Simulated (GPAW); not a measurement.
Runs of GPAW 26.7.0 on SrGeO3. Symmetry: Pm-3m, No. 221, cubic system. Conventional cell: a = 3.857 Å, b = 3.857 Å, c = 3.857 Å, α = 90.00°, β = 90.00°, γ = 90.00°. Sr (site symmetry m-3m) is surrounded by 12 O at 2.73 Å. Ge (site symmetry m-3m) has 6 O at 1.93 Å as nearest neighbours. O (site symmetry 4/mmm) has 2 Ge at 1.93 Å as nearest neighbours. The cell comes from a database or a generator and needn't be the stable form of this composition.

| task | level | potentials or basis | cell | gap on the mesh (eV) | pressure (GPa) | V0 of scaled cells (Å³/atom) | B0 (GPa) |
| --- | --- | --- | --- | --- | --- | --- | --- |
| equation of state | PBEsol | PAW data sets generated in the run's folder for this functional, pw | as given | - | - | 11.09 | (b) |
| single point | PBE | GPAW PAW data sets (gpaw-data 1.2.1), pw | atoms moved at random, drawn with an rms of 0.05 Å | none | 2.0 | - | - |
| equation of state | PBE | GPAW PAW data sets (gpaw-data 1.2.1), pw | as given | - | - | 11.51 | (a) |
| single point | PBE | GPAW PAW data sets (gpaw-data 1.2.1), pw | as given | none | 0.4 | - | - |

Alike in all rows: no spin polarisation; k mesh 7 × 7 × 7; cutoff (eV) 800; smearing fermi-dirac 0.05 eV.

Q: Fill in the values left out.

A: (a) 162; (b) 181.

A k mesh can miss the band edges, and the runs leave out spin-orbit coupling on Ge, Sr.

A gap of «none» marks a metal or a gap under the smearing width.

Wall times with 5 atoms in the input: PBE single point (2 runs), 28 s to 3.7 min each; PBEsol equation of state, 2.8 min; PBE equation of state, 2.9 min. They ran on one thread of Intel Xeon 6975P-C (Granite Rapids). The times give a sense of scale, and aren't a controlled comparison. The hosts were shared with other jobs, which can slow a run.
